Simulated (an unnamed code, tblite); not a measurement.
Li2HfF6: GFN1-xTB, run from Python

These are simulated results from tblite 0.8.0, not measurements. The cell began as a measured structure and was relaxed with r2SCAN in plane waves (unnamed code). All runs are without spin polarisation.

It is trigonal, P-31m (No. 162); conventional cell a = 4.942 Å, c = 4.620 Å, 10.86 Å³ an atom. Li is surrounded by 6 F at 2.01 Å; Hf is surrounded by 6 F at 2.01 Å; F is surrounded by 2 Li at 2.01 Å and 1 Hf at 2.01 Å.

tblite solves periodic systems at the zone centre alone, so the script builds a cluster of 2×2×2 conventional cells (72 atoms), which folds in a coarse mesh of k points.

Input script:

```python
import json
from ase import Atoms
from ase.build import make_supercell
from ase.units import Bohr, GPa, Hartree
from tblite.interface import Calculator

atoms = Atoms(['Li', 'Li', 'Hf', 'F', 'F', 'F', 'F', 'F', 'F'],
              cell=[[4.94245045, 0.0, 0.0], [-2.47122523, 4.28028765, 0.0], [0.0, 0.0, 4.6200615]],
              scaled_positions=[[0.333333333, 0.666666667, 0.5], [0.666666667, 0.333333333, 0.5], [0.0, 0.0, 0.0], [0.0, 0.329219367, 0.255866511], [0.670780633, 0.670780633, 0.255866511], [0.329219367, 0.0, 0.255866511], [0.670780633, 0.0, 0.744133489], [0.329219367, 0.329219367, 0.744133489], [0.0, 0.670780633, 0.744133489]],
              pbc=True)
cluster = make_supercell(atoms, [[2, 0, 0], [0, 2, 0], [0, 0, 2]])
calc = Calculator('GFN1-xTB', cluster.numbers, cluster.positions / Bohr, lattice=cluster.cell[:] / Bohr, periodic=cluster.pbc)
calc.set('temperature', 0.02 / Hartree)
calc.set('max-iter', 150)
res = calc.singlepoint()
levels = res.get('orbital-energies') * Hartree
nv = round(res.get('orbital-occupations').sum() / 2)
cells = len(cluster) // len(atoms)
out = {'energy_per_cell': res.get('energy') * Hartree / cells, 'homo': levels[nv - 1], 'lumo': levels[nv],
       'stress': (-res.get('virial') * Hartree / cluster.get_volume() / GPa).tolist(), 'charges': res.get('charges')[:len(atoms)].tolist(), 'electrons': 2 * nv / cells}
json.dump(out, open('results.json', 'w'))
for key, value in out.items():
    print(key, value)
```

Command: `python run.py`.

What it printed:

```
------------------------------------------------------------
  cycle        total energy    energy error   density error
------------------------------------------------------------
      1     -247.9228232066  -2.4783944E+02   9.2640212E-01
      2     -253.3005225933  -5.3776994E+00   9.4189607E-01
      3     -258.0751630264  -4.7746404E+00   5.6728663E-01
      4     -264.5399103843  -6.4647474E+00   9.9562000E-02
      5     -263.7408289166   7.9908147E-01   1.7778202E-01
      6     -264.4846380332  -7.4380912E-01   4.4223820E-02
      7     -264.5671669166  -8.2528883E-02   3.0855482E-02
      8     -264.5894822121  -2.2315296E-02   6.4844605E-03
      9     -264.5901463349  -6.6412277E-04   3.6703471E-04
     10     -264.5901503434  -4.0084736E-06   1.9049865E-04
     11     -264.5901514536  -1.1102685E-06   3.8606593E-05
     12     -264.5901514218   3.1840614E-08   3.7006399E-05
     13     -264.5901514368  -1.5032754E-08   3.4205753E-05
     14     -264.5901514596  -2.2790744E-08   1.6297423E-05
------------------------------------------------------------

energy_per_cell -899.9830937017031
homo -17.529397479550912
lumo -14.7644757580905
stress [[0.1865882579140115, -0.0015449637819202819, 8.926106927951857e-06], [-0.0015449637819203114, 0.1848042060211181, 1.543083226308969e-05], [8.926106927831727e-06, 1.5430832263210635e-05, 0.252730255785204]]
charges [0.4173961204339254, 0.41739612043390906, 1.1302971238347517, -0.3275223585741138, -0.3275162364884865, -0.3275223585063276, -0.3275201320462098, -0.32751837914941717, -0.32752013211399067]
electrons 48.0
```

The cycle table is in hartree for the whole cluster, and the lines after it are in eV (the energy for one cell). The printed stress is in GPa and positive in compression, and the pressure is its mean diagonal.

GFN1-xTB gives a gap of 2.76 eV. On the same cell, plane-wave PBE (unnamed code, 6×6×6 k points and the special points) gives a gap of 7.65 eV and r2SCAN a gap of 8.30 eV; on shared hosts these took about 12 and 27 core-seconds on the 9-atom cell. Spin-orbit coupling, left out in all these runs, can cut or reorder the gap by tenths of an eV, up to about 1 eV with Pb or Bi. xTB was fitted to molecules, so gaps, charges and pressures of solids can be far off, and the gap also depends on the size of the cluster.

The same script was run on cells scaled at fixed shape and fractional coordinates:

```tsv
volume (Å³/atom)	energy (meV/atom)	pressure (GPa, positive in compression)	gap (eV)
9.56	36.5	9.87	3.08
10.21	8.5	4.21	2.91
10.86	0.0	0.21	2.76
11.51	5.3	-2.68	2.63
12.16	20.7	-4.79	2.52
```

A Birch-Murnaghan fit puts the minimum at 10.90 Å³/atom, 0.4 % above the given cell, with a bulk modulus of 55.6 GPa at fixed shape.

xTB was fitted mostly to molecules, and a small cluster samples few k points, so gaps, pressures and kinks along a curve can be far from a solid's.

The runs are scalar-relativistic, without spin-orbit coupling.
